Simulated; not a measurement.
# In (P6_3/mmc): a series of runs

Aim: see how the results for In move with the level of theory and the settings. Levels: LDA, PBE, PBEsol. Tasks: elastic constants, phonons, band structure.

All numbers are computed with an electronic-structure code; they aren't measurements. Logs are shortened: lines on timing, memory, paths and dates and some standing lists are left out, and cuts for length are marked.

## 1. Starting point

It takes space group P6_3/mmc (No. 194, hexagonal). The conventional cell has a = 3.335 Å, b = 3.335 Å, c = 5.509 Å, α = 90.00°, β = 90.00°, γ = 120.00°. Around In (site symmetry -6m2) lie 12 In at 3.34 to 3.36 Å.

This isn't the form of In at room conditions, which is tetragonal.

## 2. Elastic constants, LDA

input.yaml reads:

```yaml
crystal:
  lattice:
    - [3.335484782, 0.0, 0.0]
    - [-1.667742391, 2.8886145552, 0.0]
    - [0.0, 0.0, 5.50914292]
  atoms:
    - { symbol: In, position: [0.6666666667, 0.3333333333, 0.75] }
    - { symbol: In, position: [0.3333333333, 0.6666666667, 0.25] }
hamiltonian:
  xc: lda
  pseudopotentials: { kind: paw }
kpoints:
  mp_grid: { grid: [7, 7, 4] }
scf:
  occupations: { method: fermi_dirac, width: 0.05 }
output:
  forces: true
  stress: true
elastic:
  mode: clamped_ion
  stencil: two_point
```

Potentials or basis: built-in PAW.

Started as:

```console
dft run input.yaml --threads 2 --pin off --max-ram 5632MiB --backend cpu --events-out ev --progress --plain --runs-dir out
```

Output:

```text
Warning: RAYON_NUM_THREADS=2 ignored (pool sized by the plan → 2); use --threads N
Engine: dft, x86_64-unknown-linux-gnu
Pseudopotentials: kind: paw
Pseudopotential: In, paw, valence charge 13, recommended cutoff 420 eV (normal), In.paw
Functional definition: SPW92
  exchange = slater_x
  correlation = pw_c
Crystal: 2 atoms, lattice volume = 53.080 Å³
Basis set: ecut = 420 eV, 1051 PW (Γ)
Bands: 17, of which v1, the nominal top of the filled ones, is band 13 counted from 1 (12 counted from 0)
Symmetry: 24 space group operations
Space group: P63/mmc (ITA 194), of the structure as read, at distance tolerance 3.8e-5 Å
k-points: 24 of 196
Non-local potential: In, projectors of the file, l = 0: 2, l = 1: 2, l = 2: 2, l = 3: 2
PAW form: soft (Blöchl's): semilocal exchange-correlation on the pseudo side does not see the compensation charge
PAW frozen core: In, regenerated for the run's functional, and the local potential with it (the file was generated under x = pbe(κ = 0.804, μ = 0.2195149727645171), c = pbe(β = 0.06672455060314922))
PAW one-centre angular grid: In, 590 points (default); XC on 64 Gauss nodes
Initial density: superposition of atomic densities (neutral atoms: chi_scale 0, normalization atom), corrected by the library's trained network
Initial wavefunctions: pseudopotential atomic-orbital guess
Functional: x = slater, c = lda
SCF iter   1: F=—  HF=-10914.272277 eV  |F-HF|=—  |Δ(HF+E_count)|=         —  Δρ=6.77e-3  dr2=1.47e-2  ethr=1.77e-3  ⟨swp⟩=6.2  Hψ=2112  notcnv=0
preconditioner: auto → none  [insulator: Δε(μ)=0.434 eV  Ē_g=15.724 eV  σ=0.050 eV  W_gap=0.61  n_scr=10 (ndim 8)  ℏωp=26.0 eV  f_vac=0.000  D(μ)=0.89/eV (n_scr^D=2)  ε∞_Penn≈3.7]
SCF iter   2: F=—  HF=-10914.263185 eV  |F-HF|=—  |Δ(HF+E_count)|=   9.09e-3  Δρ=1.19e-3  dr2=4.38e-4  ethr=5.67e-5  ⟨swp⟩=2.2  Hψ=979  notcnv=0  defer=4
SCF iter   3: F=—  HF=-10914.263145 eV  |F-HF|=—  |Δ(HF+E_count)|=   3.99e-5  Δρ=4.15e-4  dr2=5.98e-5  ethr=1.68e-6  ⟨swp⟩=1.0  Hψ=404  notcnv=0  defer=4
SCF iter   4: F=—  HF=-10914.263146 eV  |F-HF|=—  |Δ(HF+E_count)|=   6.62e-7  Δρ=2.15e-5  dr2=1.31e-7  ethr=2.30e-7  ⟨swp⟩=1.0  Hψ=404  notcnv=0  defer=4
SCF iter   5: F=—  HF=-10914.263143 eV  |F-HF|=—  |Δ(HF+E_count)|=   2.52e-6  Δρ=4.74e-6  dr2=5.50e-9  ethr=5.02e-10  ⟨swp⟩=2.5  Hψ=738  notcnv=0  defer=4
SCF iter   6: F=—  HF=-10914.263143 eV  |F-HF|=—  |Δ(HF+E_count)|=   2.18e-9  Δρ=1.64e-7  dr2=1.02e-11  ethr=2.11e-11  ⟨swp⟩=2.1  Hψ=698  notcnv=0  defer=4
SCF iter   7: F=—  HF=-10914.263143 eV  |F-HF|=—  |Δ(HF+E_count)|=  7.28e-12  Δρ=2.21e-8  dr2=1.27e-13  ethr=3.93e-14 (applied; sched 1.00e-12)  ⟨swp⟩=3.0  Hψ=742  notcnv=0  defer=4
SCF iter   8: F=-10914.263143 eV  HF=-10914.263143 eV  |F-HF|=5.46e-12  |Δ(HF+E_count)|=  7.28e-12  Δρ=2.98e-9  dr2=2.82e-15  ethr=1.00e-12  ⟨swp⟩=4.7  Hψ=1287  notcnv=0
SCF 1 converged in 8 iterations: F = -10914.263143 eV  dr2 = 2.82e-15
Crystal: 2 atoms, lattice volume = 52.974 Å³
Symmetry: 8 space group operations
k-points: 48 of 196
Initial density: handed on by an earlier stage of this run
Initial wavefunctions: those handed on with the density
iter 1 solved again at ethr=1.87e-8 eV; its pass at ethr=3.10e-3 eV (dr2=4.85e-6 eV) is discarded
SCF iter   1: F=—  HF=-10914.265043 eV  |F-HF|=—  |Δ(HF+E_count)|=         —  Δρ=6.32e-5  dr2=2.80e-6  ethr=1.87e-8  ⟨swp⟩=3.5  Hψ=5347  notcnv=0  defer=4
preconditioner: auto → none  [insulator: Δε(μ)=0.414 eV  Ē_g=15.832 eV  σ=0.050 eV  W_gap=0.58  n_scr=10 (ndim 8)  ℏωp=26.0 eV  f_vac=0.000  D(μ)=0.89/eV (n_scr^D=2)  ε∞_Penn≈3.7]
SCF iter   2: F=—  HF=-10914.265044 eV  |F-HF|=—  |Δ(HF+E_count)|=   5.18e-7  Δρ=3.00e-5  dr2=3.28e-7  ethr=1.08e-8  ⟨swp⟩=2.2  Hψ=1417  notcnv=0  defer=4
SCF iter   3: F=—  HF=-10914.265043 eV  |F-HF|=—  |Δ(HF+E_count)|=   6.42e-8  Δρ=6.84e-6  dr2=2.09e-8  ethr=1.26e-9  ⟨swp⟩=1.8  Hψ=1025  notcnv=0  defer=4
SCF iter   4: F=—  HF=-10914.265043 eV  |F-HF|=—  |Δ(HF+E_count)|=   2.96e-9  Δρ=1.01e-6  dr2=2.67e-10  ethr=8.05e-11  ⟨swp⟩=2.9  Hψ=1459  notcnv=0  defer=4
SCF iter   5: F=—  HF=-10914.265043 eV  |F-HF|=—  |Δ(HF+E_count)|=  6.00e-11  Δρ=7.56e-8  dr2=1.32e-12  ethr=1.03e-12  ⟨swp⟩=2.6  Hψ=1456  notcnv=0  defer=4
SCF iter   6: F=-10914.265043 eV  HF=-10914.265043 eV  |F-HF|=0.00e0  |Δ(HF+E_count)|=    0.00e0  Δρ=1.16e-8  dr2=3.53e-14  ethr=1.00e-12  ⟨swp⟩=4.4  Hψ=2915  notcnv=0
SCF 2 converged in 6 iterations: F = -10914.265043 eV  dr2 = 3.53e-14
Crystal: 2 atoms, lattice volume = 53.186 Å³
iter 1 solved again at ethr=4.65e-12 eV; its pass at ethr=3.10e-3 eV (dr2=1.21e-9 eV) is discarded
SCF iter   1: F=—  HF=-10914.261143 eV  |F-HF|=—  |Δ(HF+E_count)|=         —  Δρ=5.02e-6  dr2=1.02e-9  ethr=4.65e-12  ⟨swp⟩=3.2  Hψ=5272  notcnv=0  defer=3
preconditioner: auto → none  [insulator: Δε(μ)=0.403 eV  Ē_g=15.816 eV  σ=0.050 eV  W_gap=0.57  n_scr=10 (ndim 8)  ℏωp=26.0 eV  f_vac=0.000  D(μ)=0.89/eV (n_scr^D=2)  ε∞_Penn≈3.7]
SCF iter   2: F=—  HF=-10914.261143 eV  |F-HF|=—  |Δ(HF+E_count)|=   6.63e-9  Δρ=2.48e-6  dr2=2.00e-10  ethr=3.90e-12  ⟨swp⟩=1.0  Hψ=809  notcnv=0  defer=3
SCF iter   3: F=—  HF=-10914.261143 eV  |F-HF|=—  |Δ(HF+E_count)|=   2.24e-9  Δρ=1.82e-7  dr2=2.90e-12  ethr=7.70e-13 (applied; sched 1.00e-12)  ⟨swp⟩=2.1  Hψ=1390  notcnv=0  defer=4
SCF iter   4: F=—  HF=-10914.261143 eV  |F-HF|=—  |Δ(HF+E_count)|=  5.46e-12  Δρ=5.70e-8  dr2=1.56e-13  ethr=1.12e-14 (applied; sched 1.00e-12)  ⟨swp⟩=2.0  Hψ=1413  notcnv=0  defer=7
SCF iter   5: F=-10914.261143 eV  HF=-10914.261143 eV  |F-HF|=0.00e0  |Δ(HF+E_count)|=  5.46e-12  Δρ=1.02e-8  dr2=4.44e-15  ethr=1.00e-12  ⟨swp⟩=4.0  Hψ=2387  notcnv=0
SCF 3 converged in 5 iterations: F = -10914.261143 eV  dr2 = 4.44e-15
Basis set: ecut = 420 eV, 1039 PW (Γ)
iter 1 solved again at ethr=1.80e-8 eV; its pass at ethr=3.10e-3 eV (dr2=4.68e-6 eV) is discarded
SCF iter   1: F=—  HF=-10914.265568 eV  |F-HF|=—  |Δ(HF+E_count)|=         —  Δρ=7.86e-5  dr2=4.60e-6  ethr=1.80e-8  ⟨swp⟩=3.2  Hψ=2670  notcnv=0  defer=3
preconditioner: auto → none  [insulator: Δε(μ)=0.430 eV  Ē_g=15.830 eV  σ=0.050 eV  W_gap=0.62  n_scr=10 (ndim 8)  ℏωp=26.0 eV  f_vac=0.000  D(μ)=0.89/eV (n_scr^D=2)  ε∞_Penn≈3.7]
SCF iter   2: F=—  HF=-10914.265568 eV  |F-HF|=—  |Δ(HF+E_count)|=   4.54e-7  Δρ=3.94e-5  dr2=5.98e-7  ethr=1.77e-8  ⟨swp⟩=2.3  Hψ=691  notcnv=0  defer=3
SCF iter   3: F=—  HF=-10914.265565 eV  |F-HF|=—  |Δ(HF+E_count)|=   3.22e-6  Δρ=6.78e-6  dr2=2.51e-8  ethr=2.30e-9  ⟨swp⟩=2.3  Hψ=676  notcnv=0  defer=3
SCF iter   4: F=—  HF=-10914.265565 eV  |F-HF|=—  |Δ(HF+E_count)|=   6.50e-9  Δρ=1.40e-6  dr2=4.64e-10  ethr=9.65e-11  ⟨swp⟩=2.0  Hψ=711  notcnv=0  defer=3
SCF iter   5: F=—  HF=-10914.265565 eV  |F-HF|=—  |Δ(HF+E_count)|=  2.76e-10  Δρ=6.30e-8  dr2=1.02e-12  ethr=1.78e-12  ⟨swp⟩=2.7  Hψ=699  notcnv=0  defer=3
SCF iter   6: F=-10914.265565 eV  HF=-10914.265565 eV  |F-HF|=1.82e-12  |Δ(HF+E_count)|=  5.46e-12  Δρ=6.30e-9  dr2=1.19e-14  ethr=1.00e-12  ⟨swp⟩=4.3  Hψ=1330  notcnv=0
SCF 4 converged in 6 iterations: F = -10914.265565 eV  dr2 = 1.19e-14
iter 1 solved again at ethr=2.27e-12 eV; its pass at ethr=3.10e-3 eV (dr2=5.90e-10 eV) is discarded
SCF iter   1: F=—  HF=-10914.260590 eV  |F-HF|=—  |Δ(HF+E_count)|=         —  Δρ=2.69e-6  dr2=3.87e-10  ethr=2.27e-12  ⟨swp⟩=3.3  Hψ=2665  notcnv=0  defer=3
preconditioner: auto → none  [insulator: Δε(μ)=0.404 eV  Ē_g=15.817 eV  σ=0.050 eV  W_gap=0.55  n_scr=10 (ndim 8)  ℏωp=26.0 eV  f_vac=0.000  D(μ)=0.88/eV (n_scr^D=2)  ε∞_Penn≈3.7]
SCF iter   2: F=—  HF=-10914.260590 eV  |F-HF|=—  |Δ(HF+E_count)|=   1.49e-9  Δρ=1.32e-6  dr2=9.00e-11  ethr=1.49e-12  ⟨swp⟩=2.0  Hψ=663  notcnv=0  defer=3
SCF iter   3: F=—  HF=-10914.260590 eV  |F-HF|=—  |Δ(HF+E_count)|=  5.06e-10  Δρ=1.60e-7  dr2=4.06e-12  ethr=3.46e-13 (applied; sched 1.00e-12)  ⟨swp⟩=2.3  Hψ=697  notcnv=0  defer=4
SCF iter   4: F=-10914.260590 eV  HF=-10914.260590 eV  |F-HF|=5.46e-12  |Δ(HF+E_count)|=    0.00e0  Δρ=2.86e-8  dr2=6.94e-14  ethr=1.00e-12  ⟨swp⟩=3.6  Hψ=1652  notcnv=0
SCF 5 converged in 4 iterations: F = -10914.260590 eV  dr2 = 6.94e-14
Symmetry: 4 space group operations
k-points: 60 of 196
iter 1 solved again at ethr=1.20e-8 eV; its pass at ethr=3.10e-3 eV (dr2=3.12e-6 eV) is discarded
SCF iter   1: F=—  HF=-10914.263151 eV  |F-HF|=—  |Δ(HF+E_count)|=         —  Δρ=3.31e-5  dr2=6.33e-7  ethr=1.20e-8  ⟨swp⟩=3.4  Hψ=6618  notcnv=0  defer=6
preconditioner: auto → none  [insulator: Δε(μ)=0.411 eV  Ē_g=15.824 eV  σ=0.050 eV  W_gap=0.56  n_scr=10 (ndim 8)  ℏωp=26.0 eV  f_vac=0.000  D(μ)=0.88/eV (n_scr^D=2)  ε∞_Penn≈3.7]
SCF iter   2: F=—  HF=-10914.263150 eV  |F-HF|=—  |Δ(HF+E_count)|=   4.39e-7  Δρ=1.56e-5  dr2=1.31e-7  ethr=2.44e-9  ⟨swp⟩=1.0  Hψ=1014  notcnv=0  defer=6
SCF iter   3: F=—  HF=-10914.263150 eV  |F-HF|=—  |Δ(HF+E_count)|=   1.28e-8  Δρ=8.19e-7  dr2=2.06e-10  ethr=5.02e-10  ⟨swp⟩=1.1  Hψ=1016  notcnv=0  defer=6
SCF iter   4: F=—  HF=-10914.263150 eV  |F-HF|=—  |Δ(HF+E_count)|=  4.91e-11  Δρ=2.35e-7  dr2=4.16e-11  ethr=7.93e-13 (applied; sched 1.00e-12)  ⟨swp⟩=2.0  Hψ=1816  notcnv=0  defer=6
SCF iter   5: F=—  HF=-10914.263150 eV  |F-HF|=—  |Δ(HF+E_count)|=  1.46e-11  Δρ=4.61e-8  dr2=2.93e-12  ethr=1.60e-13 (applied; sched 1.00e-12)  ⟨swp⟩=2.0  Hψ=1787  notcnv=0  defer=7
SCF iter   6: F=—  HF=-10914.263150 eV  |F-HF|=—  |Δ(HF+E_count)|=    0.00e0  Δρ=2.16e-8  dr2=2.74e-13  ethr=1.13e-14 (applied; sched 1.00e-12)  ⟨swp⟩=2.0  Hψ=1782  notcnv=0  defer=7
SCF iter   7: F=-10914.263150 eV  HF=-10914.263150 eV  |F-HF|=3.64e-12  |Δ(HF+E_count)|=  3.64e-12  Δρ=8.80e-9  dr2=1.93e-14  ethr=1.00e-12  ⟨swp⟩=3.9  Hψ=2927  notcnv=0
SCF 6 converged in 7 iterations: F = -10914.263150 eV  dr2 = 1.93e-14
iter 1 solved again at ethr=9.04e-12 eV; its pass at ethr=3.10e-3 eV (dr2=2.35e-9 eV) is discarded
SCF iter   1: F=—  HF=-10914.263150 eV  |F-HF|=—  |Δ(HF+E_count)|=         —  Δρ=2.49e-6  dr2=2.26e-9  ethr=9.04e-12  ⟨swp⟩=3.0  Hψ=6346  notcnv=0  defer=4
SCF iter   2: F=—  HF=-10914.263150 eV  |F-HF|=—  |Δ(HF+E_count)|=  5.49e-10  Δρ=1.16e-6  dr2=3.35e-10  ethr=8.67e-12  ⟨swp⟩=2.1  Hψ=1777  notcnv=0  defer=4
SCF iter   3: F=—  HF=-10914.263150 eV  |F-HF|=—  |Δ(HF+E_count)|=  4.91e-11  Δρ=1.92e-7  dr2=1.58e-11  ethr=1.29e-12  ⟨swp⟩=2.4  Hψ=1786  notcnv=0  defer=4
SCF iter   4: F=—  HF=-10914.263150 eV  |F-HF|=—  |Δ(HF+E_count)|=  7.28e-12  Δρ=3.99e-8  dr2=2.98e-13  ethr=6.06e-14 (applied; sched 1.00e-12)  ⟨swp⟩=2.0  Hψ=1779  notcnv=0  defer=7
SCF iter   5: F=—  HF=-10914.263150 eV  |F-HF|=—  |Δ(HF+E_count)|=  1.82e-12  Δρ=1.32e-8  dr2=3.63e-13  ethr=1.00e-12  ⟨swp⟩=4.7  Hψ=3333  notcnv=0
SCF iter   6: F=-10914.263150 eV  HF=-10914.263150 eV  |F-HF|=3.64e-12  |Δ(HF+E_count)|=  1.82e-12  Δρ=2.57e-9  dr2=1.50e-15  ethr=1.00e-12  ⟨swp⟩=2.5  Hψ=3321  notcnv=0
SCF 7 converged in 6 iterations: F = -10914.263150 eV  dr2 = 1.50e-15
SCF converged after 8 iterations
Free energy (F): -10914.263143 eV
Harris-Foulkes:  -10914.263143 eV  (|F-HF|=5.46e-12)
Internal energy: -10914.256600 eV  (E = F + TS)
E sigma→0 (E₀):  -10914.259872 eV
Entropy (-TS):   -0.006544 eV (-3.272 meV/atom)
Fermi energy:    9.726827 eV
--- Per-component energies (eV) ---
  E_band       = -59.424580
  E_kinetic    = 483.589658
  E_local      = -2173.906685  (includes V_loc(G=0)·N_el)
  E_nonlocal   = 738.387202
  E_hartree    = 846.673556
  E_xc         = -427.979321
  E_vxc        = -202.978796  (∫ρ·V_xc dr)
  E_paw        = -8025.342304  (= ΣΔE_a)
  E_vpaw       = -597.863121  (= ΣTr[D̂ρ^β])
  E_aug_tail   = 0.000049  (compensation charges beyond the density's cutoff)
  E_ewald      = -2356.247827
  E_core_change = 0.569073  (= ΣΔE_core)
  E_smearing   = -0.006544  (= −TS)
  E_closure    = 0.000000  (closes the sum)
  Σ components = -10914.263143   (vs F -10914.263143, Δ=0.00e0)
--- Forces (eV/Å), atoms counted from 1 ---
  atom   1  In     0.00000000     0.00000000     0.00000000
  atom   2  In     0.00000000    -0.00000000     0.00000000
  max |Σ_I F_I| component: 9.25e-18 eV/Å
--- Stress (GPa, compression-positive) ---
       -2.942094       0.000000       0.000000
       -0.000000      -2.942094       0.000000
        0.000000       0.000000      -3.754819
  P = ⅓ Tr σ = -3.2130 GPa (-32.130 kbar)
--- Band table (eV; the first three rows and the last of 24) ---
  k-point 0: bands = ["-4.9018", "-4.8461", "-4.8137", "-4.8137", "-4.7868", "-4.7868", "-4.7170", "-4.7170", "-4.5359", "-4.5359", "0.2072", "5.1670", "6.3640", "17.9633", "17.9633", "19.7947", "19.7947"]
  k-point 1: bands = ["-4.8894", "-4.8493", "-4.8281", "-4.8281", "-4.8015", "-4.8015", "-4.6721", "-4.6721", "-4.5516", "-4.5516", "0.5413", "3.2653", "8.9229", "16.6821", "18.2409", "18.2409", "19.6062"]
  k-point 2: bands = ["-4.8648", "-4.8648", "-4.8258", "-4.8258", "-4.8258", "-4.8258", "-4.6009", "-4.6009", "-4.6009", "-4.6009", "1.5589", "1.5589", "12.5739", "12.5739", "18.9479", "18.9479", "18.9479"]
  k-point 23: bands = ["-4.8885", "-4.8885", "-4.7691", "-4.7691", "-4.7222", "-4.7222", "-4.6442", "-4.6442", "-4.5164", "-4.5164", "6.2701", "6.2701", "8.8613", "8.8613", "10.1268", "10.1268", "16.5316"]
--- Elastic constants: 3 strain directions × 2 members + reference (group order 24) ---
  dense FFT box of the reference and of every strained cell: 24×24×40
  strains applied: 11, 33, 23; error gains: componentwise 1.00 (the most a stress slope's error grows in a printed constant), spectral 1.41 (1 for all six strains in a standard setting)
  C = ∂σ_k/∂η_j (tension-positive GPa; Voigt order 11 22 33 23 13 12):
        69.505     40.128    -10.181      0.000     -0.000     -0.000
        40.128     69.505    -10.181      0.000     -0.000     -0.000
       -10.991    -10.991     93.380      0.000     -0.000      0.000
        -0.000      0.000     -0.000    -13.628     -0.000     -0.000
        -0.000      0.000     -0.000      0.000    -13.628     -0.000
         0.000     -0.000     -0.000      0.000      0.000     14.688
  reference stress σ⁰ (GPa):      2.942      2.942      3.755     -0.000     -0.000      0.000
  C* (energy form; C + prestress term) asymmetry max|C*_kj − C*_jk| = 2.419e-3 GPa — a small one proves nothing (zero by symmetry where the batch's group is 432, −43m or m−3m); a large one is finite-difference/SCF noise where every solve meets its electron count
  moduli (Voigt/Reuss/Hill, GPa): K = 30.03/29.56/29.80   G = 11.72/675.46/343.59   E = 212.81   ν = -0.690
  mechanically stable: NO (min eigenvalue of sym C = -13.63 GPa)
  strain η (Voigt 11):  stress-route row diagonal C_11 = 69.51 GPa, energy-path curvature d²(F+E_count+ΔE)/dδ²/Ω₀ = 69.43 GPa
         δ    σ_11 (GPa)             F (eV)   n_scf  n_hpsi   n_pw
    -2.000e-3       2.8028      -10914.2650434       6   14507   1051
     2.000e-3       3.0808      -10914.2611430       5   12147   1051
  strain η (Voigt 33):  stress-route row diagonal C_33 = 93.38 GPa, energy-path curvature d²(F+E_count+ΔE)/dδ²/Ω₀ = 93.35 GPa
         δ    σ_33 (GPa)             F (eV)   n_scf  n_hpsi   n_pw
    -2.000e-3       3.5658      -10914.2655647       6    7223   1050
     2.000e-3       3.9393      -10914.2605895       4    6125   1051
  strain η (Voigt 23):  stress-route row diagonal C_44 = -13.63 GPa, energy-path curvature d²(F+E_count+ΔE)/dδ²/Ω₀ = -15.44 GPa
         δ    σ_23 (GPa)             F (eV)   n_scf  n_hpsi   n_pw
    -2.000e-3       0.0273      -10914.2631503       7   18066   1051
     2.000e-3      -0.0273      -10914.2631503       6   19442   1051
```

Wall time 20 s (2 threads of Intel Xeon at 2.50GHz (Skylake/Cascade Lake), shared host); peak memory 0.37 GiB.

Results:

* Free energy: -10914.2631 eV
* Pressure: -3.2 GPa
* Band gap on the k mesh: none (metal or under the smearing width)
* Voigt bulk modulus: 30 GPa

Levels at points of the mesh, in eV from the Fermi level:
```csv
k point,band 9,band 10,band 11,band 12,band 13,band 14,band 15,band 16,band 17
"(0.00, 0.00, 0.00)",-14.26,-14.26,-9.52,-4.56,-3.36,8.24,8.24,10.07,10.07
"(0.00, 0.00, -0.50)",-14.33,-14.33,-8.17,-8.17,2.85,2.85,9.22,9.22,9.22
```

Elastic tensor in Voigt notation (GPa, ions clamped, in the Cartesian axes of the cell as first typed):
```
 70  40 -10   0   0   0
 40  70 -10   0   0   0
-11 -11  93   0   0   0
  0   0   0 -14   0   0
  0   0   0   0 -14   0
  0   0   0   0   0  15
```

Caveat: the cell is more than 3 GPa from zero pressure, which shifts response properties; the elastic tensor has a negative eigenvalue, so either the cell is unstable as it stands or the mesh is too thin; the PAW data sets come from PBE, with cores solved anew for the run's functional, which leaves a small shift of forces and pressure.

(Part 1 of 3 ends here.)
